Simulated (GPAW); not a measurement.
# InAs (P6_3mc) in GPAW: convergence with density grid spacing (A)

Aim: find how far density grid spacing (A) must go before the results for InAs settle, at r2SCAN. This setting moves, with any that are tied to it; all else stays.

All numbers are computed with GPAW 26.7.0; they aren't measurements. Logs are shortened: lines on timing, memory, paths and dates and some standing lists are left out, and cuts for length are marked. The log counts tension as positive stress, the text compression.

## 1. The structure

Symmetry: P6_3mc, No. 186, hexagonal system. The conventional cell has a = 4.311 Å, b = 4.311 Å, c = 7.089 Å, α = 90.00°, β = 90.00°, γ = 120.00°. Around In (site symmetry 3m) lie 4 As at 2.64 to 2.65 Å. Around As (site symmetry 3m) lie 4 In at 2.64 to 2.65 Å.

Measurements of this composition are mostly on another form, of space group No. 216.

## 2. With density grid spacing (A) 0.24

run.py reads:

```python
from ase import Atoms
from ase.dft.bandgap import bandgap
from ase.io import write
from ase.units import GPa
from gpaw import GPAW, PW

atoms = Atoms(['In', 'In', 'As', 'As'],
              cell=[[4.3113997005, 0.0, 0.0],
                    [-2.1556998503, 3.7337816665, 0.0],
                    [0.0, 0.0, 7.08878558]],
              scaled_positions=[[0.3333333333, 0.6666666667, 0.00058814],
                                [0.6666666667, 0.3333333333, 0.50058814],
                                [0.3333333333, 0.6666666667, 0.37491186],
                                [0.6666666667, 0.3333333333, 0.87491186]],
              pbc=True)

calc = GPAW(mode=PW(600),
            h=0.24,
            xc='MGGA_X_R2SCAN+MGGA_C_R2SCAN',
            kpts={'size': (5, 5, 3), 'gamma': True},
            occupations={'name': 'fermi-dirac', 'width': 0.05},
            nbands=31,
            convergence={'density': 1e-05, 'energy': 1e-05},
            maxiter=100,
            txt='gpaw.txt')
atoms.calc = calc
energy = atoms.get_potential_energy()
forces = atoms.get_forces()
stress = atoms.get_stress()
calc.write('gs.gpw')
write('result.traj', atoms)
print(f'Energy: {energy:.6f} eV')
print('Forces (eV/A):')
print(forces.round(4))
print('Stress (GPa):', (stress / GPa).round(3))
print('Fermi level:', round(calc.get_fermi_level(), 4), 'eV')
print(f'Gap: {bandgap(calc)[0]:.4f} eV, direct: {bandgap(calc, direct=True)[0]:.4f} eV')
```

Potentials or basis: GPAW PAW data sets (gpaw-data 1.2.1), pw.

Command:

```bash
$ OMP_NUM_THREADS=1 python run.py
```

Wall time 55 s (1 thread of Arm Neoverse V2, shared host); peak memory 0.31 GiB.

Results:

- Free energy: -61.8590 eV
- Pressure: -0.1 GPa
- Largest force: 0.015 eV/Å
- Band gap on the k mesh: 0.12 eV, direct

## 3. With density grid spacing (A) 0.2

run.py: that of step 2 with these lines changed.

```diff
@@ -17,3 +17,3 @@
 calc = GPAW(mode=PW(600),
-            h=0.24,
+            h=0.2,
             xc='MGGA_X_R2SCAN+MGGA_C_R2SCAN',
```

Potentials or basis: GPAW PAW data sets (gpaw-data 1.2.1), pw.

Command:

```bash
$ OMP_NUM_THREADS=1 python run.py
```

Wall time 81 s (1 thread of Arm Neoverse V2, shared host); peak memory 0.32 GiB.

What came out:

| Item | Value |
| --- | --- |
| Free energy | -61.8484 eV |
| Pressure | -0.2 GPa |
| Largest force | 0.017 eV/Å |
| Band gap on the k mesh | 0.12 eV, direct |

## 4. With density grid spacing (A) 0.17

run.py: that of step 3 with these lines changed.

```diff
@@ -17,3 +17,3 @@
 calc = GPAW(mode=PW(600),
-            h=0.2,
+            h=0.17,
             xc='MGGA_X_R2SCAN+MGGA_C_R2SCAN',
```

Command:

```bash
$ OMP_NUM_THREADS=1 python run.py
```

It took 2 min on 1 thread of Arm Neoverse V2, shared host; peak memory 0.34 GiB.

Results:

```
Free energy            : -61.8483 eV
Pressure               : -0.2 GPa
Largest force          : 0.011 eV/Å
Band gap on the k mesh : 0.12 eV, direct
```

## 5. With density grid spacing (A) 0.15

run.py: that of step 4 with these lines changed.

```diff
@@ -17,3 +17,3 @@
 calc = GPAW(mode=PW(600),
-            h=0.17,
+            h=0.15,
             xc='MGGA_X_R2SCAN+MGGA_C_R2SCAN',
```

Command:

```bash
$ OMP_NUM_THREADS=1 python run.py
```

Wall time 2.6 min (1 thread of Arm Neoverse V2, shared host); peak memory 0.36 GiB.

It converged, with:

```
Free energy            : -61.8486 eV
Pressure               : -0.2 GPa
Largest force          : 0.011 eV/Å
Band gap on the k mesh : 0.12 eV, direct
```

## 6. With density grid spacing (A) 0.13

run.py: that of step 5 with these lines changed.

```diff
@@ -17,3 +17,3 @@
 calc = GPAW(mode=PW(600),
-            h=0.15,
+            h=0.13,
             xc='MGGA_X_R2SCAN+MGGA_C_R2SCAN',
```

Potentials or basis: GPAW PAW data sets (gpaw-data 1.2.1), pw.

Command:

```bash
$ OMP_NUM_THREADS=1 python run.py
```

Run time: 4.5 min. Hardware: 1 thread of Arm Neoverse V2, shared host; peak memory 0.4 GiB.

It converged, with:

* Free energy: -61.8488 eV
* Pressure: -0.2 GPa
* Largest force: 0.011 eV/Å
* Band gap on the k mesh: 0.12 eV, direct

## 7. With density grid spacing (A) 0.11

run.py: that of step 6 with these lines changed.

```diff
@@ -17,3 +17,3 @@
 calc = GPAW(mode=PW(600),
-            h=0.13,
+            h=0.11,
             xc='MGGA_X_R2SCAN+MGGA_C_R2SCAN',
```

Potentials or basis: GPAW PAW data sets (gpaw-data 1.2.1), pw.

Command:

```bash
$ OMP_NUM_THREADS=1 python run.py
```

gpaw.txt:

```text
__  _  _
 | _ |_)|_||  |
 |__||  | ||/\| - 26.7.0

Input parameters:
  mode=PW(ecut=600.0),
  convergence={'density': 1e-05, 'energy': 1e-05},
  h=0.11,
  kpts=MonkhorstPack(size=(5, 5, 3), gamma=True),
  maxiter=100,
  nbands=31,
  occupations=Occupations(name='fermi-dirac', width=0.05),
  xc=XC(name='MGGA_X_R2SCAN+MGGA_C_R2SCAN')

Diagonalizing LCAO Hamiltonian
Converting LCAO to pw mode

            As

        As  In

        In

Atoms  # Å, Bohr magnetons
|   | symbol |         x |        y |        z |    initial magnetic moments |
|---|--------|-----------|----------|----------|-----------------------------|
| 0 |     In | -0.000000 | 2.489188 | 0.004169 | ( 0.0000,  0.0000,  0.0000) |
| 1 |     In |  2.155700 | 1.244594 | 3.548562 | ( 0.0000,  0.0000,  0.0000) |
| 2 |     As | -0.000000 | 2.489188 | 2.657670 | ( 0.0000,  0.0000,  0.0000) |
| 3 |     As |  2.155700 | 1.244594 | 6.202063 | ( 0.0000,  0.0000,  0.0000) |

Unit cell  # Å
| periodic |         x |        y |        z |  lengths |     angles |
|----------|-----------|----------|----------|----------|------------|
|      yes |  4.311400 | 0.000000 | 0.000000 | 4.311400 |  90.000000 |
|      yes | -2.155700 | 3.733782 | 0.000000 | 4.311400 |  90.000000 |
|      yes |  0.000000 | 0.000000 | 7.088786 | 7.088786 | 120.000000 |

Number of symmetries: 6
Symmetry operations  # r_c * U_cc + t_c -> r_c
|   | kind |            matrix            |
|---|------|------------------------------|
| 0 |  σ   |  1, 1, 0,  0,-1, 0,  0, 0, 1 |
| 1 |  E   |  1, 0, 0,  0, 1, 0,  0, 0, 1 |
| 2 |  C3  |  0, 1, 0, -1,-1, 0,  0, 0, 1 |
| 3 |  σ   |  0,-1, 0, -1, 0, 0,  0, 0, 1 |
| 4 |  σ   | -1, 0, 0,  1, 1, 0,  0, 0, 1 |
| 5 |  C3  | -1,-1, 0,  1, 0, 0,  0, 0, 1 |

BZ-sampling:
  Number of BZ points: 75
  Number of IBZ points: 12

  Monkhorst-Pack size: [5, 5, 3]
  Monkhorst-Pack shift: [0, 0, 0]

K-points  # in reciprocal-cell coordinates
|     |                                coordinates |     weight |
|-----|--------------------------------------------|------------|
|   0 | (  0.00000000,   0.00000000,   0.00000000) | 0.01333333 |
|   1 | (  0.00000000,   0.00000000,   0.33333333) | 0.02666667 |
|   2 | (  0.20000000,   0.00000000,  -0.33333333) | 0.08000000 |
|   3 | (  0.20000000,   0.00000000,   0.00000000) | 0.08000000 |
|   4 | (  0.20000000,   0.00000000,   0.33333333) | 0.08000000 |
|   5 | (  0.40000000,  -0.20000000,   0.00000000) | 0.08000000 |
|   6 | (  0.40000000,  -0.20000000,   0.33333333) | 0.16000000 |
|   7 | (  0.40000000,   0.00000000,  -0.33333333) | 0.08000000 |
|   8 | (  0.40000000,   0.00000000,   0.00000000) | 0.08000000 |
|   9 | (  0.40000000,   0.00000000,   0.33333333) | 0.08000000 |
| ... |                                            |            |
|  11 | (  0.40000000,   0.40000000,   0.33333333) | 0.16000000 |

Plane wave coefficients: 3823
Cutoff: 600.0 eV

Spin-components: 1 (collinear spins)
Bands:           31
Projectors:      22
Spin-degeneracy: 2
Datatype:        complex128

Parallelization:
  kpt:    1
  domain: 1
  band:   1

Density:
  Valence electrons: 36.0
  Components: 1
  Grid points: [40 40 70]
  Charge: 0.0  # |e|

Potential:
  Grid points: [40 40 70]

species:
  In:
    name:    Indium
    Z:       49.0
    valence: 13
    core:    36
    charge:  0.0  # [|e|]
    compensation charges:
      type: gauss
      rc: 0.36  # [Å]
      lmax: 2
    cutoffs:
      filter: 2.09  # [Å]
      core: 2.48  # [Å]
    projectors
    | kind |    occ | energy [eV] | rcut [Å] |
    |------|--------|-------------|----------|
    |   5s |  2.000 |      -8.203 |    1.185 |
    |   5p |  1.000 |      -2.521 |    1.244 |
    |   4d | 10.000 |     -18.629 |    1.148 |
    |    s |        |      19.008 |    1.185 |
    |    p |        |      24.691 |    1.244 |
    |    d |        |       8.583 |    1.148 |

    Using partial waves for In as LCAO basis

  As:
    name:    Arsenic
    Z:       33.0
    valence: 5
    core:    28
    charge:  0.0  # [|e|]
    compensation charges:
      type: gauss
      rc: 0.33  # [Å]
      lmax: 2
    cutoffs:
      filter: 1.87  # [Å]
      core: 2.96  # [Å]
    projectors
    | kind |    occ | energy [eV] | rcut [Å] |
    |------|--------|-------------|----------|
    |   4s |  2.000 |     -14.487 |    1.058 |
    |   4p |  3.000 |      -5.196 |    1.058 |
    |    s |        |      12.725 |    1.058 |
    |    p |        |      22.016 |    1.058 |
    |    d |        |       0.000 |    1.058 |

    Using partial waves for As as LCAO basis

Reference energy: -442956.786521  # eV

eigensolver:
  PPCG
  Converge bands: occupied
  niter=2

density mixing:
  MSR1-Mixer
  Pratt-step length: 0.05
  Maximum mixing coefficient: 0.75
  Old densities: 10
  SVD Regularization: 0.005
  Good broyden scale: 1.0
  Trust region scale: 1.0
  Backstep threshold: 4.0
  History deletion threshold: 6.0
  Fourier metric: weight=20.0, sigma=0.015

occupation numbers:
  Fermi-Dirac:
    width: 0.0500  # eV

poisson solver:
  ecut: 4800.0  # eV

xc functional:
  name: MGGA_X_R2SCAN+MGGA_C_R2SCAN with 2 nearest neighbor stencil

convergence criteria:
- Maximum integral of absolute [dens]ity change: 1e-05 electrons / valence electron
- Maximum [total energy] change in last 3 cyles: 1e-05 eV / valence electron
- Maximum integral of absolute [eigenst]ate change: 4e-08 eV^2 / valence electron
maximum number of iterations: 100

SCF iterations
|iter     | |      energy | eigst |  dens |
|---------|-|-------------|-------|-------|
|iter:   1| |  -65.675203 | -0.30 |       |
|iter:   2| |  -62.010000 | -1.21 | -1.20 |
|iter:   3| |-6450556.076493 | +6.00 | -1.17 |
|iter:   4| |  -26.385613 | +1.96 | +2.24 |
|iter:   5| |  -61.509875 | +0.71 | -0.59 |
|iter:   6| |  -61.844071 | -0.81 | -1.81 |
|iter:   7| |  -61.847661 | -2.62 | -2.00 |
|iter:   8| |  -61.848872 | -3.95 | -2.32 |
|iter:   9| |  -61.848259 | -5.07 | -2.59 |
|iter:  10| |  -61.848082 | -5.74 | -2.78 |
|iter:  11| |  -61.847992c| -6.18 | -2.91 |
|iter:  12| |  -61.847902c| -5.88 | -3.02 |
|iter:  13| |  -61.847873c| -6.06 | -3.27 |
|iter:  14| |  -61.847872c| -6.63 | -3.68 |
|iter:  15| |  -61.847873c| -7.66c| -4.34 |
|iter:  16| |  -61.847873c| -8.63c| -5.27c|

Converged in 16 steps
Energy contributions relative to reference atoms: (reference = -442956.786521)

Energy contributions:
  Kinetic:          57.396804
  Coulomb:         -52.459985
  Zero:             -0.031390
  External:          0.000000
  Xc:              -66.752234
  Entropy:          -0.002135
  Spinorbit:         0.000000
  ----------------------------
  Free energy:     -61.848940
  Extrapolated:    -61.847873

dipole moment: (-0.000003, -0.000011, -20.091727)  # |e|*Ang

Fermi level: 4.430
Eigenvalues  # (at kpt = [0.000, 0.000, 0.000])
| band index |      eig [eV] | occ [0-2] |
|------------|---------------|-----------|
|          0 |       -10.556 |     2.000 |
|        ... |               |           |
|         10 |        -7.801 |     2.000 |
|         11 |        -6.349 |     2.000 |
|         12 |        -1.437 |     2.000 |
|         13 |         3.306 |     2.000 |
|         14 |         3.306 |     2.000 |
|         15 |         4.217 |     1.972 |
[... 8 lines left out ...]
|         24 |        10.019 |     0.000 |
|         25 |        11.956 |     0.000 |
|        ... |               |           |
|         30 |        14.362 |     0.000 |

Gap: 0.119 eV
Transition (v -> c):
  (s=0, k=0, n=17, [0.00, 0.00, 0.00]) -> (s=0, k=0, n=18, [0.00, 0.00, 0.00])
No difference between direct/indirect transitions

Forces  # eV/Ang
|        x |        y |        z |
|----------|----------|----------|
| -0.00000 | -0.00000 |  0.01124 |  # In   0
|  0.00000 | -0.00000 |  0.01128 |  # In   1
| -0.00000 | -0.00000 | -0.01127 |  # As   2
|  0.00000 |  0.00000 | -0.01129 |  # As   3

Stress tensor  # eV/Ang^3
|        x |         y |         z |
|----------|-----------|-----------|
| 0.000766 |  0.000000 |  0.000000 |
| 0.000000 |  0.000766 | -0.000000 |
| 0.000000 | -0.000000 |  0.001852 |

# Writing to gs.gpw (mode='')
```

Wall time 7.5 min (1 thread of Arm Neoverse V2, shared host); peak memory 0.48 GiB.

Results:

```yaml
Free_energy: -61.8489 eV
Pressure: -0.2 GPa
Largest_force: 0.011 eV/Å
Band_gap_on_the_k_mesh: 0.12 eV, direct
```

## 8. With density grid spacing (A) 0.09

run.py: that of step 7 with these lines changed.

```diff
@@ -17,3 +17,3 @@
 calc = GPAW(mode=PW(600),
-            h=0.11,
+            h=0.09,
             xc='MGGA_X_R2SCAN+MGGA_C_R2SCAN',
```

Command:

```bash
$ OMP_NUM_THREADS=1 python run.py
```

It took 8.7 min on 1 thread of Arm Neoverse V2, shared host.

The calculation hadn't finished when its time ran out.

## 9. Summary

```
density grid spacing (A)  energy less the tightest run, at zero smearing (meV/atom)  pressure (GPa)  largest force (eV/Å)  SCF cycles  CPU time (s)  peak memory (GiB)
                    0.24                                                      -2.50           -0.13                 0.015          16            55               0.31
                     0.2                                                       0.14           -0.17                 0.017          16            81               0.32
                    0.17                                                       0.15           -0.18                 0.011          16           120               0.34
                    0.15                                                       0.08           -0.18                 0.011          16           150               0.36
                    0.13                                                       0.03           -0.18                 0.011          16           270                0.4
                    0.11                                                       0.00           -0.18                 0.011          16           450               0.48
                    0.09                                      timed out after 520 s               -                     -           -             -                  -
```

Against the tightest run, the energy stays within 1 meV/atom from 0.2 on; the pressure stays within 0.1 GPa from 0.24 on; the largest force stays within 0.005 eV/Å from 0.17 on. The tightest run that finished is the yardstick and may itself not be fully converged.

Caveats: the PAW data sets were made with another functional, which shifts forces and pressure a little; spin-orbit coupling is left out, which moves the levels of the heavy elements.
